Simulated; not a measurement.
## HfO₂ under pressure

Level of theory: DFT PBE, scalar-relativistic, plane waves, PAW. Cutoff 420 eV, 8×8×8 k-points (Γ-centred), fixed occupations. No spin polarisation. Phonons by linear response, acoustic sum rule imposed.

Equilibrium structure at this level:
```cif
data_structure
_symmetry_space_group_name_H-M 'Fm-3m'
_symmetry_Int_Tables_number 225
_cell_length_a 5.0976
_cell_length_b 5.0976
_cell_length_c 5.0976
_cell_angle_alpha 90.000
_cell_angle_beta 90.000
_cell_angle_gamma 90.000
_cell_volume 132.46
loop_
_atom_site_label
_atom_site_type_symbol
_atom_site_symmetry_multiplicity
_atom_site_Wyckoff_symbol
_atom_site_fract_x
_atom_site_fract_y
_atom_site_fract_z
_atom_site_occupancy
Hf1 Hf 4 a 0.00000 0.00000 0.00000 1
O1 O 8 c 0.25000 0.75000 0.75000 1
```

Spin–orbit coupling is left out, which can shift energies with elements as heavy as these.

Optical modes at Γ (cm⁻¹) at zero pressure: 216, 563.

Under hydrostatic pressure the same modes lie at 338, 676 cm⁻¹. What is the pressure, and how much has the cell shrunk?

Answers

40 GPa; the volume is 11.8 % smaller.

This fluorite-type form isn't the usual stable structure of the compound at low pressure.

Cost: 2 runs of about 0.69 core-minutes in all, on Intel Xeon Platinum 8488C (Sapphire Rapids), AMD EPYC 9R45 (Zen 5) (shared hosts).